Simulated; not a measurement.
# YSi (Cmcm)

These are results of DFT PBEsol, scalar-relativistic, plane waves, PAW, not measurements.

Plane waves to 420 eV, a k mesh through Γ of 10×10×12 on the computed 4-atom cell and Gaussian smearing (0.10 eV); no spin polarisation.

The structure is relaxed at this level of theory with its symmetry kept. Whether it is the stable form of this composition wasn't checked.

```cif
data_structure
_symmetry_space_group_name_H-M 'Cmcm'
_symmetry_Int_Tables_number 63
_cell_length_a 4.2342
_cell_length_b 10.4533
_cell_length_c 3.8081
_cell_angle_alpha 90.000
_cell_angle_beta 90.000
_cell_angle_gamma 90.000
_cell_volume 168.55
loop_
_atom_site_label
_atom_site_type_symbol
_atom_site_symmetry_multiplicity
_atom_site_Wyckoff_symbol
_atom_site_fract_x
_atom_site_fract_y
_atom_site_fract_z
_atom_site_occupancy
Y1 Y 4 c 0.50000 0.35967 0.75000 1
Si1 Si 4 c 0.50000 0.07623 0.75000 1
```

- Space group: Cmcm (No. 63)
- Volume per atom: 21.07 Å³
- Formation energy from the elements' standard states (uncorrected): -0.929 eV/atom
- Kohn–Sham band gap: none (metal)
- Density of states at the Fermi level: 2.13 states/eV per cell
- Löwdin character within 0.5 eV of the Fermi level: Y 4d 76 %, Si 3p 16 %, unprojected 4 %
- Bulk modulus: 96 GPa
- Its pressure derivative: 4.1
- Bader charges (e): Y (2 in the cell) 1.35, Si (2 in the cell) -1.35

Cost: 11 of the runs behind this (inputs of 2 to 4 atoms) took 0.85 s to 4.5 min of wall time each (median 3.1 min), on 1 to 4 threads of Arm Neoverse V2 or Intel Xeon at 2.5 GHz (Skylake/Cascade Lake), where recorded. Some hosts were shared with other jobs. The program was a development build.
